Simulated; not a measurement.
**Al$_{3}$Cu: a faulty run and its cure**

Intended: Al$_{3}$Cu, PBE, plane waves and PAW. The input:

```yaml
crystal:
  lattice:
    - [2.7784054294, 0.0, 0.0]
    - [0.0, 2.7784054294, 0.0]
    - [0.0, 0.0, 7.51340341]
  atoms:
    - { symbol: Al, position: [0.0, 0.0, 0.5] }
    - { symbol: Al, position: [0.5, 0.5, 0.22611551] }
    - { symbol: Al, position: [0.5, 0.5, 0.77388449] }
    - { symbol: Cu, position: [0.0, 0.0, 0.0] }
basis:
  ecutwfc: 420
kpoints:
  mp_grid: { grid: [16, 16, 6] }
hamiltonian:
  xc: pbe
scf:
  occupations: { method: gaussian, width: 0.1 }
  max_iter: 12
  convergence: { dr2_threshold: "1e-19 eV" }
output:
  forces: true
  stress: true
  eigenvalues: true
```

Command:

```bash
dft run input.yaml --threads 1 --pin off --max-ram 2560MiB --backend cpu --events-out ev --progress --plain --runs-dir out
```

From the log (HF is the Harris–Foulkes energy, dr2 the density residual in eV):

```text
Pseudopotential: Al, paw, valence charge 3, recommended cutoff 420 eV (normal)
Pseudopotential: Cu, paw, valence charge 19, recommended cutoff 420 eV (normal)
Crystal: 4 atoms, lattice volume = 58.000 Å³
Basis set: ecut = 420 eV, 1157 PW (Γ), exchange–correlation on 40×40×108 points (8 copies of the dense FFT grid, shifted against one another)
Bands: 18, of which v1, the nominal top of the filled ones, is band 14 counted from 1 (13 counted from 0)
Symmetry: 16 space group operations
Space group: P4/mmm (ITA 123), of the structure as read, at distance tolerance 3.9e-5 Å
k-points: 180 of 1536
Initial density: superposition of atomic densities, corrected by the library's trained network
SCF iter   1: HF=-8238.017530 eV  Δρ=1.69e-3  dr2=7.56e-3
SCF iter   2: HF=-8238.016999 eV  Δρ=1.08e-3  dr2=3.17e-3
SCF iter   3: HF=-8238.016629 eV  Δρ=1.30e-4  dr2=7.45e-6
SCF iter   4: HF=-8238.016819 eV  Δρ=3.32e-4  dr2=4.45e-5
   ...
SCF iter  10: HF=-8238.016812 eV  Δρ=2.69e-8  dr2=3.26e-13
SCF iter  11: HF=-8238.016812 eV  Δρ=1.35e-8  dr2=1.13e-13
SCF iter  12: HF=-8238.016812 eV  Δρ=1.34e-9  dr2=1.68e-15
Error: did not converge after 12 iterations: dr2 = 1.68e-15 (threshold 1.00e-19), under the density mixer `msr1`, which `scf.mixing.algorithm: auto` chose by the deck's other keys (type `scf.mixing.algorithm: msr1` to keep it); raise `scf.max_iter`, which need not help a stalled SCF …
```

Problem. Name the fault and the cure.

Solution. The fault is an SCF threshold too tight for the iterations allowed. The residual can't fall so far within the iterations allowed. The cure is the default threshold.

The change to the input:

```diff
 scf:
-  max_iter: 12
-  convergence: { dr2_threshold: "1e-19 eV" }
```

Result of the mended run: a pressure of 3.84 GPa, a largest force of 0.079 eV/Å, no gap.

The mended run took 25 s on 1 thread of Intel(R) Xeon(R) Processor @ 2.50GHz (Skylake/Cascade Lake) (shared host), peak memory 0.46 GiB.